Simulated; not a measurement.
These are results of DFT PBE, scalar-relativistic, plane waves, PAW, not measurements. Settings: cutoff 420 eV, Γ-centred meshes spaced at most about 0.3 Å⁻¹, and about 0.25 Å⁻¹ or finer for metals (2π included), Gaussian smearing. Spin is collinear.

These are static total energies at zero pressure.

Compare these two cells of FeGe, each relaxed at this level.

A. (parallel moments up to 1.7 μB)

```
Ge Fe
1.0
     2.99150    0.00000    0.00000
    -1.49575    2.59072    0.00000
     0.00000    0.00000    3.48614
Ge Fe
1 1
Direct
  0.00000 0.00000 0.00000
  0.66667 0.33333 0.50000
```

B. (parallel moments up to 1.2 μB)

```
Ge Fe
1.0
     4.66331    0.00000    0.00000
     0.00000    4.66331    0.00000
     0.00000    0.00000    4.66331
Ge Fe
4 4
Direct
  0.84168 0.84168 0.84168
  0.65832 0.15832 0.34168
  0.34168 0.65832 0.15832
  0.15832 0.34168 0.65832
  0.13475 0.13475 0.13475
  0.36525 0.86525 0.63475
  0.63475 0.36525 0.86525
  0.86525 0.63475 0.36525
```

Question: Which is lower in energy, and by how much?

Answer: B is lower, by 98 meV/atom. A has the tungsten carbide type, space group P-6m2 (No. 187), 13.5 Å³/atom and no gap on its mesh; B has the FeSi (B20) type, space group P2_13 (No. 198), 12.7 Å³/atom and no gap. Counting Ge atoms around Fe (those within 1.25 times the shortest such distance or 1.15 times the sum of covalent radii, 1.27 where that leaves under three), A has Fe 6 and B has Fe 7. The denser one is the lower, and pressure would at first widen the difference. In A, Ge has 6 Fe at 2.45 Å; Fe is surrounded by 6 Ge at 2.45 Å. In B, Ge has 4 Fe at 2.37–2.42 Å, 3 Fe at 2.63 Å and 6 Ge at 2.89 Å; around Fe lie 4 Ge at 2.37–2.42 Å, 3 Ge at 2.63 Å and 6 Fe at 2.86 Å. Origin: A, invented; B, reached from a cell as deposited in COD. The lowest form computed isn't among them: it has the CoSn type, space group P6/mmm (No. 191), 14.4 Å³/atom, is reached from a Materials Project cell and lies 32 meV/atom below the best shown.

The magnetic state reached may not be the lowest. Cells relaxed within their symmetry can be saddle points. Some candidate types were left out of the draw beforehand, so a known form may be missing.
